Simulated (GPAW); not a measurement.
# CsBr (Pm-3m) in GPAW: reference runs

How does CsBr come out in PBE? The cell is run as given and disturbed.

Program: GPAW 26.7.0. These are calculated values, not measurements. Logs are shortened: lines on timing, memory, paths and dates and some standing lists are left out, and cuts for length are marked. The log counts tension as positive stress, the text compression.

### Step 1. The crystal as given

The structure is cubic, space group Pm-3m (No. 221). Conventional cell: a = 4.326 Å, b = 4.326 Å, c = 4.326 Å, α = 90.00°, β = 90.00°, γ = 90.00°. Cs (site symmetry m-3m) is surrounded by 8 Br at 3.75 Å. Br (site symmetry m-3m) has 8 Cs at 3.75 Å as nearest neighbours.

The cell comes from a database or a generator and needn't be the stable form of this composition.

### Step 2. Single point, PBE

run.py reads:

```python
from ase import Atoms
from ase.dft.bandgap import bandgap
from ase.io import write
from ase.units import Bohr, GPa
from gpaw import GPAW, PW
from gpaw.elf import elf_from_dft_calculation

atoms = Atoms(['Cs', 'Br'],
              cell=[[4.32562222, 0.0, 0.0],
                    [0.0, 4.32562222, 0.0],
                    [0.0, 0.0, 4.32562222]],
              scaled_positions=[[0.0, 0.0, 0.0],
                                [0.5, 0.5, 0.5]],
              pbc=True)

calc = GPAW(mode=PW(600),
            xc='PBE',
            kpts={'size': (6, 6, 6), 'gamma': True},
            occupations={'name': 'fermi-dirac', 'width': 0.05},
            nbands=16,
            convergence={'density': 1e-05, 'energy': 1e-05},
            maxiter=150,
            txt='gpaw.txt')
atoms.calc = calc
energy = atoms.get_potential_energy()
forces = atoms.get_forces()
stress = atoms.get_stress()
calc.write('gs.gpw')
write('result.traj', atoms)
print(f'Energy: {energy:.6f} eV')
print('Forces (eV/A):')
print(forces.round(4))
print('Stress (GPa):', (stress / GPa).round(3))
print('Fermi level:', round(calc.get_fermi_level(), 4), 'eV')
print(f'Gap: {bandgap(calc)[0]:.4f} eV, direct: {bandgap(calc, direct=True)[0]:.4f} eV')

# fields on the real-space grid
write('density.cube', atoms, data=calc.get_pseudo_density() * Bohr**3)
write('potential.cube', atoms, data=calc.get_electrostatic_potential())
write('elf.cube', atoms, data=elf_from_dft_calculation(calc).data)
```

Potentials or basis: GPAW PAW data sets (gpaw-data 1.2.1), pw.

On the command line:

```
$ OMP_NUM_THREADS=1 python run.py
```

gpaw.txt:

```text
__  _  _
 | _ |_)|_||  |
 |__||  | ||/\| - 26.7.0

Input parameters:
  mode=PW(ecut=600.0),
  convergence={'density': 1e-05, 'energy': 1e-05},
  kpts=MonkhorstPack(size=(6, 6, 6), gamma=True),
  maxiter=150,
  nbands=16,
  occupations=Occupations(name='fermi-dirac', width=0.05),
  xc=XC(name='PBE')

Diagonalizing LCAO Hamiltonian
Converting LCAO to pw mode
    .----------.
   /|          |
  / |          |
 *  |          |
 |  |   Br     |
 |  .----------.
 | /          /
 |/          /
 Cs---------*

Atoms  # Å, Bohr magnetons
|   | symbol |        x |        y |        z |    initial magnetic moments |
|---|--------|----------|----------|----------|-----------------------------|
| 0 |     Cs | 0.000000 | 0.000000 | 0.000000 | ( 0.0000,  0.0000,  0.0000) |
| 1 |     Br | 2.162811 | 2.162811 | 2.162811 | ( 0.0000,  0.0000,  0.0000) |

Unit cell  # Å
| periodic |        x |        y |        z |  lengths |    angles |
|----------|----------|----------|----------|----------|-----------|
|      yes | 4.325622 | 0.000000 | 0.000000 | 4.325622 | 90.000000 |
|      yes | 0.000000 | 4.325622 | 0.000000 | 4.325622 | 90.000000 |
|      yes | 0.000000 | 0.000000 | 4.325622 | 4.325622 | 90.000000 |

Number of symmetries: 48
Symmetry operations  # r_c * U_cc + t_c -> r_c
|    | kind |            matrix            |
|----|------|------------------------------|
|  0 |  E   |  1, 0, 0,  0, 1, 0,  0, 0, 1 |
|  1 |  σ   |  1, 0, 0,  0, 1, 0,  0, 0,-1 |
|  2 |  σ   |  1, 0, 0,  0, 0, 1,  0, 1, 0 |
|  3 |  C4  |  1, 0, 0,  0, 0, 1,  0,-1, 0 |
|  4 |  C4  |  1, 0, 0,  0, 0,-1,  0, 1, 0 |
|  5 |  σ   |  1, 0, 0,  0, 0,-1,  0,-1, 0 |
|  6 |  σ   |  1, 0, 0,  0,-1, 0,  0, 0, 1 |
|  7 |  C2  |  1, 0, 0,  0,-1, 0,  0, 0,-1 |
|  8 |  σ   |  0, 1, 0,  1, 0, 0,  0, 0, 1 |
|  9 |  C2  |  0, 1, 0,  1, 0, 0,  0, 0,-1 |
| 10 |  C3  |  0, 1, 0,  0, 0, 1,  1, 0, 0 |
| 11 |  S6  |  0, 1, 0,  0, 0, 1, -1, 0, 0 |
| 12 |  S6  |  0, 1, 0,  0, 0,-1,  1, 0, 0 |
| 13 |  C3  |  0, 1, 0,  0, 0,-1, -1, 0, 0 |
| 14 |  C4  |  0, 1, 0, -1, 0, 0,  0, 0, 1 |
| 15 |  S4  |  0, 1, 0, -1, 0, 0,  0, 0,-1 |
| 16 |  C3  |  0, 0, 1,  1, 0, 0,  0, 1, 0 |
| 17 |  S6  |  0, 0, 1,  1, 0, 0,  0,-1, 0 |
| 18 |  σ   |  0, 0, 1,  0, 1, 0,  1, 0, 0 |
| 19 |  C4  |  0, 0, 1,  0, 1, 0, -1, 0, 0 |
| 20 |  C2  |  0, 0, 1,  0,-1, 0,  1, 0, 0 |
| 21 |  S4  |  0, 0, 1,  0,-1, 0, -1, 0, 0 |
| 22 |  S6  |  0, 0, 1, -1, 0, 0,  0, 1, 0 |
| 23 |  C3  |  0, 0, 1, -1, 0, 0,  0,-1, 0 |
| 24 |  S6  |  0, 0,-1,  1, 0, 0,  0, 1, 0 |
| 25 |  C3  |  0, 0,-1,  1, 0, 0,  0,-1, 0 |
| 26 |  C4  |  0, 0,-1,  0, 1, 0,  1, 0, 0 |
| 27 |  σ   |  0, 0,-1,  0, 1, 0, -1, 0, 0 |
| 28 |  S4  |  0, 0,-1,  0,-1, 0,  1, 0, 0 |
| 29 |  C2  |  0, 0,-1,  0,-1, 0, -1, 0, 0 |
| 30 |  C3  |  0, 0,-1, -1, 0, 0,  0, 1, 0 |
| 31 |  S6  |  0, 0,-1, -1, 0, 0,  0,-1, 0 |
| 32 |  C4  |  0,-1, 0,  1, 0, 0,  0, 0, 1 |
| 33 |  S4  |  0,-1, 0,  1, 0, 0,  0, 0,-1 |
| 34 |  S6  |  0,-1, 0,  0, 0, 1,  1, 0, 0 |
| 35 |  C3  |  0,-1, 0,  0, 0, 1, -1, 0, 0 |
| 36 |  C3  |  0,-1, 0,  0, 0,-1,  1, 0, 0 |
| 37 |  S6  |  0,-1, 0,  0, 0,-1, -1, 0, 0 |
| 38 |  σ   |  0,-1, 0, -1, 0, 0,  0, 0, 1 |
| 39 |  C2  |  0,-1, 0, -1, 0, 0,  0, 0,-1 |
| 40 |  σ   | -1, 0, 0,  0, 1, 0,  0, 0, 1 |
| 41 |  C2  | -1, 0, 0,  0, 1, 0,  0, 0,-1 |
| 42 |  C2  | -1, 0, 0,  0, 0, 1,  0, 1, 0 |
| 43 |  S4  | -1, 0, 0,  0, 0, 1,  0,-1, 0 |
| 44 |  S4  | -1, 0, 0,  0, 0,-1,  0, 1, 0 |
| 45 |  C2  | -1, 0, 0,  0, 0,-1,  0,-1, 0 |
| 46 |  C2  | -1, 0, 0,  0,-1, 0,  0, 0, 1 |
| 47 |  i   | -1, 0, 0,  0,-1, 0,  0, 0,-1 |

BZ-sampling:
  Number of BZ points: 216
  Number of IBZ points: 20

  Monkhorst-Pack size: [6, 6, 6]
  Monkhorst-Pack shift: [0.08333333333333333, 0.08333333333333333, 0.08333333333333333]

K-points  # in reciprocal-cell coordinates
|     |                                coordinates |     weight |
|-----|--------------------------------------------|------------|
|   0 | (  0.00000000,   0.00000000,   0.00000000) | 0.00462963 |
|   1 | (  0.16666667,   0.00000000,   0.00000000) | 0.02777778 |
|   2 | (  0.16666667,   0.16666667,   0.00000000) | 0.05555556 |
|   3 | (  0.16666667,   0.16666667,   0.16666667) | 0.03703704 |
|   4 | (  0.33333333,   0.00000000,   0.00000000) | 0.02777778 |
|   5 | (  0.33333333,   0.16666667,   0.00000000) | 0.11111111 |
|   6 | (  0.33333333,   0.16666667,   0.16666667) | 0.11111111 |
|   7 | (  0.33333333,   0.33333333,   0.00000000) | 0.05555556 |
|   8 | (  0.33333333,   0.33333333,   0.16666667) | 0.11111111 |
|   9 | (  0.33333333,   0.33333333,   0.33333333) | 0.03703704 |
| ... |                                            |            |
|  19 | (  0.50000000,   0.50000000,   0.50000000) | 0.00462963 |

Plane wave coefficients: 2730
Cutoff: 600.0 eV

Spin-components: 1 (collinear spins)
Bands:           16
Projectors:      10
Spin-degeneracy: 2
Datatype:        complex128

Parallelization:
  kpt:    1
  domain: 1
  band:   1

Density:
  Valence electrons: 16.0
  Components: 1
  Grid points: [25 25 25]
  Charge: 0.0  # |e|

Potential:
  Grid points: [25 25 25]

species:
  Cs:
    name:    Caesium
    Z:       55.0
    valence: 9
    core:    46
    charge:  0.0  # [|e|]
    compensation charges:
      type: gauss
      rc: 0.33  # [Å]
      lmax: 2
    cutoffs:
      filter: 2.06  # [Å]
      core: 2.51  # [Å]
    projectors
    | kind |    occ | energy [eV] | rcut [Å] |
    |------|--------|-------------|----------|
    |   5s |  2.000 |     -26.706 |    1.164 |
    |   6s |  1.000 |      -2.085 |    1.164 |
    |   5p |  6.000 |     -13.523 |    1.058 |
    |    p |        |      13.688 |    1.058 |
    |    d |        |       0.000 |    1.058 |

    Using partial waves for Cs as LCAO basis

  Br:
    name:    Bromine
    Z:       35.0
    valence: 7
    core:    28
    charge:  0.0  # [|e|]
    compensation charges:
      type: gauss
      rc: 0.35  # [Å]
      lmax: 2
    cutoffs:
      filter: 1.98  # [Å]
      core: 2.38  # [Å]
    projectors
    | kind |    occ | energy [eV] | rcut [Å] |
    |------|--------|-------------|----------|
    |   4s |  2.000 |     -20.121 |    1.111 |
    |   4p |  5.000 |      -7.861 |    1.111 |
    |    s |        |       7.091 |    1.111 |
    |    p |        |      19.351 |    1.111 |
    |    d |        |       0.000 |    1.111 |

    Using partial waves for Br as LCAO basis

Reference energy: -282702.324215  # eV

eigensolver:
  PPCG
  Converge bands: occupied
  niter=2

density mixing:
  MSR1-Mixer
  Pratt-step length: 0.05
  Maximum mixing coefficient: 0.75
  Old densities: 10
  SVD Regularization: 0.005
  Good broyden scale: 1.0
  Trust region scale: 1.0
  Backstep threshold: 4.0
  History deletion threshold: 6.0
  Fourier metric: weight=20.0, sigma=0.015

occupation numbers:
  Fermi-Dirac:
    width: 0.0500  # eV

poisson solver:
  ecut: 4800.0  # eV

xc functional:
  name: PBE with 2 nearest neighbor stencil

convergence criteria:
- Maximum integral of absolute [dens]ity change: 1e-05 electrons / valence electron
- Maximum [total energy] change in last 3 cyles: 1e-05 eV / valence electron
- Maximum integral of absolute [eigenst]ate change: 4e-08 eV^2 / valence electron
maximum number of iterations: 150

SCF iterations
|iter     | |      energy | eigst |  dens |
|---------|-|-------------|-------|-------|
|iter:   1| |   -6.338126 | -1.02 |       |
|iter:   2| |   -6.273046 | -3.13 | -1.24 |
|iter:   3| |   -5.980603 | -2.14 | -1.28 |
|iter:   4| |   -5.977010 | -3.71 | -1.75 |
|iter:   5| |   -5.977421 | -4.38 | -2.16 |
|iter:   6| |   -5.977539 | -5.13 | -2.78 |
|iter:   7| |   -5.977550c| -6.29 | -3.40 |
|iter:   8| |   -5.977550c| -7.49c| -4.06 |
|iter:   9| |   -5.977550c| -7.88c| -5.02c|

Converged in 9 steps
Energy contributions relative to reference atoms: (reference = -282702.324215)

Energy contributions:
  Kinetic:           8.024184
  Coulomb:          -7.374362
  Zero:             -0.039007
  External:          0.000000
  Xc:               -6.588366
  Entropy:          -0.000000
  Spinorbit:         0.000000
  ----------------------------
  Free energy:      -5.977550
  Extrapolated:     -5.977550

dipole moment: (-24.327494, -24.327494, -24.327494)  # |e|*Ang

Fermi level: 3.891
Eigenvalues  # (at kpt = [0.000, 0.000, 0.000])
| band index |      eig [eV] | occ [0-2] |
|------------|---------------|-----------|
|          0 |       -17.727 |     2.000 |
|          1 |       -10.257 |     2.000 |
|          2 |        -4.361 |     2.000 |
|          3 |        -4.361 |     2.000 |
|          4 |        -4.361 |     2.000 |
|          5 |         2.057 |     2.000 |
[... 8 lines left out ...]
|         14 |        14.074 |     0.000 |
|         15 |        14.076 |     0.000 |

Gap: 4.420 eV
Transition (v -> c):
  (s=0, k=16, n=7, [0.50, 0.50, 0.00]) -> (s=0, k=0, n=8, [0.00, 0.00, 0.00])
Direct/indirect transitions are different
Direct gap: 4.429 eV
Transition at: (s=0, k=0, n=7, [0.00, 0.00, 0.00])

Forces  # eV/Ang
|       x |       y |       z |
|---------|---------|---------|
| 0.00000 | 0.00000 | 0.00000 |  # Cs   0
| 0.00000 | 0.00000 | 0.00000 |  # Br   1

Stress tensor  # eV/Ang^3
|         x |         y |         z |
|-----------|-----------|-----------|
| -0.004033 |  0.000000 |  0.000000 |
|  0.000000 | -0.004033 |  0.000000 |
|  0.000000 |  0.000000 | -0.004033 |

# Writing to gs.gpw (mode='')
```

Run time: 12 s. Hardware: 1 thread of Intel Xeon Platinum 8259CL at 2.50GHz (Skylake/Cascade Lake), shared host; peak memory 0.17 GiB.

Results:

```yaml
Free_energy: -5.9776 eV
Pressure: 0.6 GPa
Band_gap_on_the_k_mesh: 4.42 eV, indirect (least direct gap 4.43 eV)
```

Caveat: spin-orbit coupling is left out, which moves the levels of the heavy elements.

### Step 3. Single point, PBE (atoms moved at random, drawn with an rms of 0.05 Å)

run.py: that of step 2 with these lines changed.

```diff
@@ -3,5 +3,4 @@
 from ase.io import write
-from ase.units import Bohr, GPa
+from ase.units import GPa
 from gpaw import GPAW, PW
-from gpaw.elf import elf_from_dft_calculation
 
@@ -11,4 +10,4 @@
                     [0.0, 0.0, 4.32562222]],
-              scaled_positions=[[0.0, 0.0, 0.0],
-                                [0.5, 0.5, 0.5]],
+              scaled_positions=[[0.013541, -0.002752, 0.001184],
+                                [0.507335, 0.499789, 0.497194]],
               pbc=True)
@@ -35,6 +34 @@
 print(f'Gap: {bandgap(calc)[0]:.4f} eV, direct: {bandgap(calc, direct=True)[0]:.4f} eV')
-
-# fields on the real-space grid
-write('density.cube', atoms, data=calc.get_pseudo_density() * Bohr**3)
-write('potential.cube', atoms, data=calc.get_electrostatic_potential())
-write('elf.cube', atoms, data=elf_from_dft_calculation(calc).data)
```

Potentials or basis: GPAW PAW data sets (gpaw-data 1.2.1), pw.

On the command line:

```
$ OMP_NUM_THREADS=1 python run.py
```

gpaw.txt:

```text
__  _  _
 | _ |_)|_||  |
 |__||  | ||/\| - 26.7.0

Input parameters:
  mode=PW(ecut=600.0),
  convergence={'density': 1e-05, 'energy': 1e-05},
  kpts=MonkhorstPack(size=(6, 6, 6), gamma=True),
  maxiter=150,
  nbands=16,
  occupations=Occupations(name='fermi-dirac', width=0.05),
  xc=XC(name='PBE')

Diagonalizing LCAO Hamiltonian
Converting LCAO to pw mode
    .----------.
   /|          |
  / |          |
 *  |          |
 |  |   Br     |
 |  Cs---------.
 | /          /
 |/          /
 *----------*

Atoms  # Å, Bohr magnetons
|   | symbol |        x |         y |        z |    initial magnetic moments |
|---|--------|----------|-----------|----------|-----------------------------|
| 0 |     Cs | 0.058573 | -0.011904 | 0.005122 | ( 0.0000,  0.0000,  0.0000) |
| 1 |     Br | 2.194540 |  2.161898 | 2.150673 | ( 0.0000,  0.0000,  0.0000) |

Unit cell  # Å
| periodic |        x |        y |        z |  lengths |    angles |
|----------|----------|----------|----------|----------|-----------|
|      yes | 4.325622 | 0.000000 | 0.000000 | 4.325622 | 90.000000 |
|      yes | 0.000000 | 4.325622 | 0.000000 | 4.325622 | 90.000000 |
|      yes | 0.000000 | 0.000000 | 4.325622 | 4.325622 | 90.000000 |

Number of symmetries: 1
Symmetry operations  # r_c * U_cc + t_c -> r_c
|   | kind |            matrix            |
|---|------|------------------------------|
| 0 |  E   |  1, 0, 0,  0, 1, 0,  0, 0, 1 |

BZ-sampling:
  Number of BZ points: 216
  Number of IBZ points: 112

  Monkhorst-Pack size: [6, 6, 6]
  Monkhorst-Pack shift: [0.08333333333333333, 0.08333333333333333, 0.08333333333333333]

K-points  # in reciprocal-cell coordinates
|     |                                coordinates |     weight |
|-----|--------------------------------------------|------------|
|   0 | (  0.00000000,   0.00000000,   0.00000000) | 0.00462963 |
|   1 | (  0.00000000,   0.00000000,   0.16666667) | 0.00925926 |
|   2 | (  0.00000000,   0.00000000,   0.33333333) | 0.00925926 |
|   3 | (  0.00000000,   0.00000000,   0.50000000) | 0.00462963 |
|   4 | (  0.00000000,   0.16666667,  -0.33333333) | 0.00925926 |
|   5 | (  0.00000000,   0.16666667,  -0.16666667) | 0.00925926 |
|   6 | (  0.00000000,   0.16666667,   0.00000000) | 0.00925926 |
|   7 | (  0.00000000,   0.16666667,   0.16666667) | 0.00925926 |
|   8 | (  0.00000000,   0.16666667,   0.33333333) | 0.00925926 |
|   9 | (  0.00000000,   0.16666667,   0.50000000) | 0.00925926 |
| ... |                                            |            |
| 111 | (  0.50000000,   0.50000000,   0.50000000) | 0.00462963 |

Plane wave coefficients: 2730
Cutoff: 600.0 eV

Spin-components: 1 (collinear spins)
Bands:           16
Projectors:      10
Spin-degeneracy: 2
Datatype:        complex128

Parallelization:
  kpt:    1
  domain: 1
  band:   1

Density:
  Valence electrons: 16.0
  Components: 1
  Grid points: [25 25 25]
  Charge: 0.0  # |e|

Potential:
  Grid points: [25 25 25]

species:
  Cs:
    name:    Caesium
    Z:       55.0
    valence: 9
    core:    46
    charge:  0.0  # [|e|]
    compensation charges:
      type: gauss
      rc: 0.33  # [Å]
      lmax: 2
    cutoffs:
      filter: 2.06  # [Å]
      core: 2.51  # [Å]
    projectors
    | kind |    occ | energy [eV] | rcut [Å] |
    |------|--------|-------------|----------|
    |   5s |  2.000 |     -26.706 |    1.164 |
    |   6s |  1.000 |      -2.085 |    1.164 |
    |   5p |  6.000 |     -13.523 |    1.058 |
    |    p |        |      13.688 |    1.058 |
    |    d |        |       0.000 |    1.058 |

    Using partial waves for Cs as LCAO basis

  Br:
    name:    Bromine
    Z:       35.0
    valence: 7
    core:    28
    charge:  0.0  # [|e|]
    compensation charges:
      type: gauss
      rc: 0.35  # [Å]
      lmax: 2
    cutoffs:
      filter: 1.98  # [Å]
      core: 2.38  # [Å]
    projectors
    | kind |    occ | energy [eV] | rcut [Å] |
    |------|--------|-------------|----------|
    |   4s |  2.000 |     -20.121 |    1.111 |
    |   4p |  5.000 |      -7.861 |    1.111 |
    |    s |        |       7.091 |    1.111 |
    |    p |        |      19.351 |    1.111 |
    |    d |        |       0.000 |    1.111 |

    Using partial waves for Br as LCAO basis

Reference energy: -282702.324215  # eV

eigensolver:
  PPCG
  Converge bands: occupied
  niter=2

density mixing:
  MSR1-Mixer
  Pratt-step length: 0.05
  Maximum mixing coefficient: 0.75
  Old densities: 10
  SVD Regularization: 0.005
  Good broyden scale: 1.0
  Trust region scale: 1.0
  Backstep threshold: 4.0
  History deletion threshold: 6.0
  Fourier metric: weight=20.0, sigma=0.015

occupation numbers:
  Fermi-Dirac:
    width: 0.0500  # eV

poisson solver:
  ecut: 4800.0  # eV

xc functional:
  name: PBE with 2 nearest neighbor stencil

convergence criteria:
- Maximum integral of absolute [dens]ity change: 1e-05 electrons / valence electron
- Maximum [total energy] change in last 3 cyles: 1e-05 eV / valence electron
- Maximum integral of absolute [eigenst]ate change: 4e-08 eV^2 / valence electron
maximum number of iterations: 150

SCF iterations
|iter     | |      energy | eigst |  dens |
|---------|-|-------------|-------|-------|
|iter:   1| |   -6.337615 | -1.02 |       |
|iter:   2| |   -6.272546 | -3.13 | -1.24 |
|iter:   3| |   -5.980181 | -2.14 | -1.28 |
|iter:   4| |   -5.976579 | -3.71 | -1.75 |
|iter:   5| |   -5.976988 | -4.38 | -2.16 |
|iter:   6| |   -5.977106 | -5.13 | -2.78 |
|iter:   7| |   -5.977117c| -6.29 | -3.40 |
|iter:   8| |   -5.977117c| -7.49c| -4.06 |
|iter:   9| |   -5.977117c| -7.88c| -5.02c|

Converged in 9 steps
Energy contributions relative to reference atoms: (reference = -282702.324215)

Energy contributions:
  Kinetic:           8.033709
  Coulomb:          -7.381843
  Zero:             -0.039029
  External:          0.000000
  Xc:               -6.589955
  Entropy:          -0.000000
  Spinorbit:         0.000000
  ----------------------------
  Free energy:      -5.977117
  Extrapolated:     -5.977117

dipole moment: (-22.601228, 23.974642, -24.171996)  # |e|*Ang

Fermi level: 3.886
Eigenvalues  # (at kpt = [0.000, 0.000, 0.000])
| band index |      eig [eV] | occ [0-2] |
|------------|---------------|-----------|
|          0 |       -17.727 |     2.000 |
|          1 |       -10.258 |     2.000 |
|          2 |        -4.361 |     2.000 |
|          3 |        -4.361 |     2.000 |
|          4 |        -4.361 |     2.000 |
|          5 |         2.056 |     2.000 |
|          6 |         2.057 |     2.000 |
|          7 |         2.057 |     2.000 |
|          8 |         6.487 |     0.000 |
|          9 |         7.010 |     0.000 |
|         10 |         7.012 |     0.000 |
|         11 |        11.109 |     0.000 |
|         12 |        11.110 |     0.000 |
|         13 |        11.111 |     0.000 |
|         14 |        14.069 |     0.000 |
|         15 |        14.073 |     0.000 |

Gap: 4.421 eV
Transition (v -> c):
  (s=0, k=19, n=7, [0.00, 0.50, 0.50]) -> (s=0, k=0, n=8, [0.00, 0.00, 0.00])
Direct/indirect transitions are different
Direct gap: 4.430 eV
Transition at: (s=0, k=0, n=7, [0.00, 0.00, 0.00])

Forces  # eV/Ang
|        x |        y |        z |
|----------|----------|----------|
| -0.02048 |  0.00837 | -0.01316 |  # Cs   0
|  0.02046 | -0.00839 |  0.01316 |  # Br   1

Stress tensor  # eV/Ang^3
|         x |         y |         z |
|-----------|-----------|-----------|
| -0.004058 |  0.000016 | -0.000024 |
|  0.000016 | -0.004065 |  0.000010 |
| -0.000024 |  0.000010 | -0.004063 |

# Writing to gs.gpw (mode='')
```

Wall time 52 s (1 thread of Intel Xeon Platinum 8259CL at 2.50GHz (Skylake/Cascade Lake), shared host); peak memory 0.28 GiB.

What came out:

```
Free energy            : -5.9771 eV
Pressure               : 0.7 GPa
Largest force          : 0.026 eV/Å
Band gap on the k mesh : 4.42 eV, indirect (least direct gap 4.43 eV)
```

Forces on the atoms (eV/Å):
```
Cs  -0.020  0.008 -0.013
Br   0.020 -0.008  0.013
```

Caveat: spin-orbit coupling is left out, which moves the levels of the heavy elements.

(Part 1 of 2 ends here.)
